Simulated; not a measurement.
Runs of the program on TiP. Symmetry: P6_3/mmc, No. 194, hexagonal system. Conventional cell: a = 4.234 Å, b = 4.234 Å, c = 4.871 Å, α = 90.00°, β = 90.00°, γ = 120.00°. Ti (site symmetry -6m2) is surrounded by 5 P at 2.44 Å. P (site symmetry -6m2) is surrounded by 5 Ti at 2.44 Å. The cell comes from a database or a generator and needn't be the stable form of this composition.

| task | level | U | cell | k mesh | cutoff (eV) | hubbard projectors | double counting | points for each segment of the path | mesh quality | gap on the mesh (eV) | pressure (GPa) |
| --- | --- | --- | --- | --- | --- | --- | --- | --- | --- | --- | --- |
| projected density of states | PBEsol+U | Ti d U = 1 eV | as given | 7 × 7 × 6 | 420 | ortho-atomic (the default) | fll (the default) | - | not flagged | none | -2.7 |
| band structure | LDA | - | as given | 7 × 7 × 6 | 420 | - | - | 14 | not flagged | none | -6.3 |
| single point | PBE0 | - | as given | 6 × 6 × 4 | 420 | - | - | - | not flagged | none | - |
| projected density of states | PBEsol+U | Ti d U = 2 eV | as given | 7 × 7 × 6 | 420 | ortho-atomic (the default) | fll (the default) | - | not flagged | none | (a) |
| projected density of states | PBEsol+U | Ti d U = 5 eV | as given | 7 × 7 × 6 | 420 | ortho-atomic (the default) | fll (the default) | - | not flagged | none | 1.7 |
| single point | PBE0 | - | as given | 4 × 4 × 3 | 420 | - | - | - | coarse | none | - |
| relaxation of cell and atoms | r2SCAN+U | Ti d U = 2 eV | relaxed | 7 × 7 × 6 | 500 | ortho-atomic (the default) | fll (the default) | - | not flagged | none | 0.0 |

Alike in all rows: potentials or basis built-in PAW; no spin polarisation; smearing fermi-dirac 0.05 eV.

Task: Fill in the values left out.

Result: (a) -1.7.

Caveats: some runs use coarse meshes; the PAW data sets come from PBE, with cores solved anew for the run's functional, which leaves a small shift of forces and pressure; U without spin polarisation on a metal has little footing (some runs); the U is typed as a test and isn't derived for this compound (some runs); the density of states is complete only up to the lowest level of the last band computed (some runs); the plane-wave basis is chosen anew once the cell has moved, so the energies of steps on either side of that aren't comparable (some runs).

A k mesh can miss the band edges.

A gap of «none» marks a metal or a gap under the smearing width.

Not every run made on this cell is shown here.

Time and hardware: 7 timed runs behind this (inputs of 4 atoms) took 6.5 to 51 s of wall time each (median 15 s), on 2 threads of various AMD EPYC, Arm Neoverse and Intel Xeon processors, plus one NVIDIA H100 GPU for one of the runs. Of these: LDA band structure, 6.5 s on 2 threads; r2SCAN+U cell relaxation, 20 s on 2 threads; PBE0 single point (2 runs), 43 to 51 s each on 2 threads, plus one NVIDIA H100 GPU for one of the runs. Launch command of the longest: `dft run input.yaml --threads 2 --pin off --max-ram 5632MiB --backend cpu --events-out ev --progress --plain --runs-dir out`. Each time covers all that its run computed. The hosts were shared, and the program was a development build.
